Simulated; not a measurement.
# Ge (Fd-3m): notebook

One crystal, Ge, is run at these levels: LDA, PBE, PBEsol, RPBE+D3(BJ); tasks: band structure, elastic constants, single point, equation of state.

Everything below comes from runs of the program. Logs are shortened: lines on timing, memory, paths and dates and some standing lists are left out, and cuts for length are marked.

**Experimental background.**

From “Electronic and optical properties of SixGe1-x-ySny alloys lattice-matched to Ge”, 2021, arxiv:2109.02782, for a bulk crystal of Ge at 293 K: band gap 0.666 eV (indirect).

“Temperature-dependent photoluminescence in Ge: experiment and theory”, 2020, arxiv:2003.00143 reports, for a bulk crystal of Ge at 0 K: band gap 0.744 eV (indirect).

How close the calculation comes is told below.

## 1. The crystal as given

Symmetry: Fd-3m, No. 227, cubic system. The conventional cell has a = 5.658 Å, b = 5.658 Å, c = 5.658 Å, α = 90.00°, β = 90.00°, γ = 90.00°. Around Ge (site symmetry -43m) lie 4 Ge at 2.45 Å.

## 2. Band structure, LDA

Contents of input.yaml:

```yaml
crystal:
  lattice:
    - [0.0, 2.82891, 2.82891]
    - [2.82891, 0.0, 2.82891]
    - [2.82891, 2.82891, 0.0]
  atoms:
    - { symbol: Ge, position: [0.75, 0.75, 0.75] }
    - { symbol: Ge, position: [0.5, 0.5, 0.5] }
hamiltonian:
  xc: lda
  pseudopotentials: { kind: paw }
kpoints:
  mp_grid: { grid: [8, 8, 8] }
  band_path:
    path:
      - [[0.0, 0.0, 0.0], [0.5, 0.0, 0.5], [0.5, 0.25, 0.75], [0.375, 0.375, 0.75], [0.0, 0.0, 0.0], [0.5, 0.5, 0.5], [0.625, 0.25, 0.625], [0.5, 0.25, 0.75], [0.5, 0.5, 0.5], [0.375, 0.375, 0.75]]
      - [[0.625, 0.25, 0.625], [0.5, 0.0, 0.5]]
    npoints: 14
scf:
  occupations: { method: fermi_dirac, width: 0.05 }
  n_extra_bands: 6
output:
  forces: true
  stress: true
  eigenvalues: true
  fatbands: true
  write_density: true
  write_potential: true
  elf: true
  volumetric_format: npy
```

Potentials or basis: built-in PAW.

On the command line:

```console
> dft run input.yaml --threads 2 --pin off --max-ram 5120MiB --backend cpu --events-out ev --progress --plain --runs-dir out
```

Standard output:

```text
Warning: RAYON_NUM_THREADS=2 ignored (pool sized by the plan → 2); use --threads N
scf.n_extra_bands = 6 over 14 filled bands (N_el = 28.0): the run solves 20 bands
Engine: dft, aarch64-unknown-linux-gnu
Pseudopotentials: kind: paw
Pseudopotential: Ge, paw, valence charge 14, recommended cutoff 420 eV (normal), Ge.paw
Functional definition: SPW92
  exchange = slater_x
  correlation = pw_c
Crystal: 2 atoms, lattice volume = 45.278 Å³
Basis set: ecut = 420 eV, 893 PW (Γ)
Bands: 20, of which v1, the nominal top of the filled ones, is band 14 counted from 1 (13 counted from 0)
Symmetry: 48 space group operations
Space group: Fd-3m (ITA 227), of the structure as read, at distance tolerance 3.6e-5 Å
k-points: 29 of 512
Non-local potential: Ge, projectors of the file, l = 0: 2, l = 1: 2, l = 2: 3, l = 3: 1
PAW form: soft (Blöchl's): semilocal exchange-correlation on the pseudo side does not see the compensation charge
PAW frozen core: Ge, regenerated for the run's functional, and the local potential with it (the file was generated under x = pbe(κ = 0.804, μ = 0.2195149727645171), c = pbe(β = 0.06672455060314922))
PAW one-centre angular grid: Ge, 590 points (default); XC on 64 Gauss nodes
Initial density: superposition of atomic densities (neutral atoms: chi_scale 0, normalization atom), corrected by the library's trained network
Initial wavefunctions: pseudopotential atomic-orbital guess
Functional: x = slater, c = lda
SCF iter   1: F=—  HF=-8431.427362 eV  |F-HF|=—  |Δ(HF+E_count)|=         —  Δρ=4.86e-3  dr2=4.36e-3  ethr=1.77e-3  ⟨swp⟩=6.0  Hψ=2781  notcnv=0  defer=1
preconditioner: auto → none  [insulator: Δε(μ)=0.199 eV  Ē_g=25.205 eV  σ=0.050 eV  W_gap=0.60  n_scr=14 (ndim 8)  ℏωp=29.2 eV  f_vac=0.074  D(μ)=0.12/eV (n_scr^D=0)  ε∞_Penn≈2.3]
SCF iter   2: F=—  HF=-8431.425554 eV  |F-HF|=—  |Δ(HF+E_count)|=   1.81e-3  Δρ=2.56e-3  dr2=1.05e-3  ethr=1.56e-5  ⟨swp⟩=1.1  Hψ=820  notcnv=0  defer=7
SCF iter   3: F=—  HF=-8431.425527 eV  |F-HF|=—  |Δ(HF+E_count)|=   2.71e-5  Δρ=6.66e-4  dr2=9.62e-5  ethr=3.76e-6  ⟨swp⟩=2.0  Hψ=831  notcnv=0  defer=7
SCF iter   4: F=—  HF=-8431.425397 eV  |F-HF|=—  |Δ(HF+E_count)|=   1.30e-4  Δρ=2.01e-4  dr2=9.86e-6  ethr=3.44e-7  ⟨swp⟩=2.0  Hψ=883  notcnv=0  defer=7
SCF iter   5: F=—  HF=-8431.425382 eV  |F-HF|=—  |Δ(HF+E_count)|=   1.49e-5  Δρ=3.84e-5  dr2=2.70e-7  ethr=3.52e-8  ⟨swp⟩=2.0  Hψ=949  notcnv=0  defer=7
SCF iter   6: F=-8431.425382 eV  HF=-8431.425382 eV  |F-HF|=5.69e-8  |Δ(HF+E_count)|=   2.32e-7  Δρ=1.16e-5  dr2=2.53e-8  ethr=3.57e-10  ⟨swp⟩=10.0  Hψ=3653  notcnv=0
SCF 1 converged in 6 iterations: F = -8431.425382 eV  dr2 = 2.53e-8
NSCF: frozen V_eff on 142 k-points
SCF converged after 6 iterations
Free energy (F): -8431.425382 eV
Harris-Foulkes:  -8431.425382 eV  (|F-HF|=5.69e-8)
Internal energy: -8431.424369 eV  (E = F + TS)
E sigma→0 (E₀):  -8431.424876 eV
Entropy (-TS):   -0.001013 eV (-0.506 meV/atom)
Fermi energy:    8.237049 eV
--- Per-component energies (eV) ---
  E_band       = -309.791708
  E_kinetic    = 224.058626
  E_local      = -4951.715646  (includes V_loc(G=0)·N_el)
  E_nonlocal   = 843.161411
  E_hartree    = 2169.580736
  E_xc         = -150.592149
  E_vxc        = -130.494739  (∫ρ·V_xc dr)
  E_paw        = -3882.599959  (= ΣΔE_a)
  E_vpaw       = -633.976993  (= ΣTr[D̂ρ^β])
  E_aug_tail   = 0.000667  (compensation charges beyond the density's cutoff)
  E_ewald      = -2687.134708
  E_core_change = 3.816652  (= ΣΔE_core)
  E_smearing   = -0.001013  (= −TS)
  E_closure    = -0.000000  (closes the sum)
  Σ components = -8431.425382   (vs F -8431.425382, Δ=0.00e0)
--- Forces (eV/Å), atoms counted from 1 ---
  atom   1  Ge     0.00000000    -0.00000000    -0.00000000
  atom   2  Ge    -0.00000000    -0.00000000    -0.00000000
  max |Σ_I F_I| component: 4.16e-17 eV/Å
--- Stress (GPa, compression-positive) ---
       -1.278752      -0.000000       0.000000
       -0.000000      -1.278752       0.000000
       -0.000000       0.000000      -1.278752
  P = ⅓ Tr σ = -1.2788 GPa (-12.788 kbar)
--- Band table (eV; the first three rows and the last of 29) ---
  k-point 0: bands = ["-16.6595", "-16.6595", "-16.6595", "-16.6232", "-16.6232", "-16.4119", "-16.4119", "-16.4119", "-16.3993", "-16.3993", "-4.5558", "8.0722", "8.2622", "8.2622", "8.2622", "10.7887", "10.7887", "10.7887", "14.4566", "17.7745"]
  k-point 1: bands = ["-16.6676", "-16.6676", "-16.6570", "-16.6118", "-16.6118", "-16.4242", "-16.4242", "-16.4149", "-16.3889", "-16.3889", "-4.3658", "5.8300", "7.9269", "7.9269", "9.1742", "11.2356", "11.2356", "11.6725", "15.4133", "16.8363"]
  k-point 2: bands = ["-16.6777", "-16.6777", "-16.6508", "-16.5947", "-16.5947", "-16.4381", "-16.4381", "-16.4222", "-16.3785", "-16.3785", "-3.8147", "3.4851", "7.3802", "7.3802", "8.8023", "11.8645", "11.8645", "13.7642", "16.1112", "16.5775"]
  k-point 28: bands = ["-16.7072", "-16.7072", "-16.5651", "-16.5651", "-16.5163", "-16.5163", "-16.4842", "-16.4842", "-16.3455", "-16.3455", "-0.5820", "-0.5820", "4.3455", "4.3455", "12.4995", "12.4995", "12.9093", "12.9093", "19.1826", "19.1826"]
```

It took 2.2 s on 2 threads of Arm Neoverse V2, shared host; peak memory 0.31 GiB.

What came out:

```yaml
Free_energy: -8431.4254 eV
Pressure: -1.3 GPa
Band_gap_on_the_k_mesh: none (metal or under the smearing width)
```

Levels at the corners of the path, in eV from the Fermi level:
```csv
point,band 12,band 13,band 14,band 15,band 16,band 17
Γ,-0.16,0.03,0.03,0.03,2.55,2.55
X,-8.92,-3.05,-3.05,0.69,0.69,9.42
W,-8.82,-3.89,-3.89,4.26,4.26,4.67
K,-8.33,-4.32,-2.61,1.10,4.03,7.12
Γ,-0.16,0.03,0.03,0.03,2.55,2.55
L,-7.62,-1.38,-1.38,0.07,3.74,3.74
U,-8.33,-4.32,-2.61,1.10,4.03,7.12
W,-8.82,-3.89,-3.89,4.26,4.26,4.67
L,-7.62,-1.38,-1.38,0.07,3.74,3.74
K,-8.33,-4.32,-2.61,1.10,4.03,7.12
U,-8.33,-4.32,-2.61,1.10,4.03,7.12
X,-8.92,-3.05,-3.05,0.69,0.69,9.42
```

Caveat: the PAW data sets come from PBE, with cores solved anew for the run's functional, which leaves a small shift of forces and pressure; this crystal is a semiconductor, whose small gap the functional closes, so the metal is an error of the method.

## 3. Elastic constants, PBE

Contents of input.yaml:

```yaml
crystal:
  lattice:
    - [0.0, 2.82891, 2.82891]
    - [2.82891, 0.0, 2.82891]
    - [2.82891, 2.82891, 0.0]
  atoms:
    - { symbol: Ge, position: [0.75, 0.75, 0.75] }
    - { symbol: Ge, position: [0.5, 0.5, 0.5] }
hamiltonian:
  xc: pbe
  pseudopotentials: { kind: paw }
kpoints:
  mp_grid: { grid: [7, 7, 7] }
scf:
  occupations: { method: fermi_dirac, width: 0.05 }
output:
  forces: true
  stress: true
elastic:
  mode: clamped_ion
  stencil: two_point
```

Potentials or basis: built-in PAW.

On the command line:

```console
> dft run input.yaml --threads 2 --pin off --max-ram 5120MiB --backend cpu --events-out ev --progress --plain --runs-dir out
```

Standard output:

```text
Warning: RAYON_NUM_THREADS=2 ignored (pool sized by the plan → 2); use --threads N
[... 3 set-up lines as earlier in the session ...]
Functional definition: PBE
  parameter kappa = 0.804
  parameter beta = 0.06672455060314922
  exchange = pbe_x(kappa = kappa, mu = beta*pi^2/3)
  correlation = pbe_c(beta = beta)
Crystal: 2 atoms, lattice volume = 45.278 Å³
Basis set: ecut = 420 eV, 893 PW (Γ), exchange–correlation on 54×54×54 points (8 copies of the dense FFT grid, shifted against one another)
Bands: 18, of which v1, the nominal top of the filled ones, is band 14 counted from 1 (13 counted from 0)
[... 2 set-up lines as earlier in the session ...]
k-points: 20 of 343
[... 1 set-up line as earlier in the session ...]
[... 98 lines left out ...]
  dense FFT box of the reference and of every strained cell: 27×27×27
  strains applied: 11, 23; error gains: componentwise 1.00 (the most a stress slope's error grows in a printed constant), spectral 1.73 (1 for all six strains in a standard setting)
  C = ∂σ_k/∂η_j (tension-positive GPa; Voigt order 11 22 33 23 13 12):
       116.292     48.465     48.465      0.000     -0.000     -0.000
        48.465    116.292     48.465     -0.000      0.000      0.000
        48.465     48.465    116.292      0.000      0.000     -0.000
         0.000      0.000     -0.000     83.845     -0.000     -0.000
        -0.000     -0.000     -0.000      0.000     83.845      0.000
        -0.000      0.000     -0.000     -0.000     -0.000     83.845
  reference stress σ⁰ (GPa):     -3.641     -3.641     -3.641      0.000      0.000      0.000
  C* (energy form; C + prestress term) asymmetry max|C*_kj − C*_jk| = 7.105e-15 GPa — a small one proves nothing (zero by symmetry where the batch's group is 432, −43m or m−3m); a large one is finite-difference/SCF noise where every solve meets its electron count
  moduli (Voigt/Reuss/Hill, GPa): K = 71.07/71.07/71.07   G = 63.87/52.77/58.32   E = 137.38   ν = 0.178
  mechanically stable: yes (min eigenvalue of sym C = 67.83 GPa)
  strain η (Voigt 11):  stress-route row diagonal C_11 = 116.29 GPa, energy-path curvature d²(F+E_count+ΔE)/dδ²/Ω₀ = 116.37 GPa
         δ    σ_11 (GPa)             F (eV)   n_scf  n_hpsi   n_pw
    -2.000e-3      -3.8746       -8589.9176336       7   13035    905
     2.000e-3      -3.4094       -8589.9217489       4   10287    907
  strain η (Voigt 23):  stress-route row diagonal C_44 = 83.84 GPa, energy-path curvature d²(F+E_count+ΔE)/dδ²/Ω₀ = 85.76 GPa
         δ    σ_23 (GPa)             F (eV)   n_scf  n_hpsi   n_pw
    -2.000e-3      -0.1677       -8589.9197067       7   20056    905
     2.000e-3       0.1677       -8589.9197067       5   16936    905
```

It took 4.3 s on 2 threads of Arm Neoverse V2, shared host; peak memory 0.34 GiB.

Results:

```yaml
Free_energy: -8589.9198 eV
Pressure: 3.6 GPa
Band_gap_on_the_k_mesh: none (metal or under the smearing width)
Clamped-ion_elastic_constants_C11_C12_C44: 116, 48, 84 GPa
Voigt_bulk_modulus: 71 GPa
```

Levels at points of the mesh, in eV from the Fermi level:
```tsv
k point	band 10	band 11	band 12	band 13	band 14	band 15	band 16	band 17	band 18
(0.00, 0.00, 0.00)	-24.59	-12.82	-0.05	-0.05	-0.05	-0.02	2.50	2.50	2.50
```

Elastic tensor in Voigt notation (GPa, ions clamped, in the Cartesian axes of the cell as first typed):
```
116  48  48   0   0   0
 48 116  48   0   0   0
 48  48 116   0   0   0
  0   0   0  84   0   0
  0   0   0   0  84   0
  0   0   0   0   0  84
```

Caveat: the cell is more than 3 GPa from zero pressure, which shifts response properties; elastic constants of metals need much finer meshes, so these are rough; this crystal is a semiconductor, whose small gap the functional closes, so the metal is an error of the method.

[end of part 1 of 2]
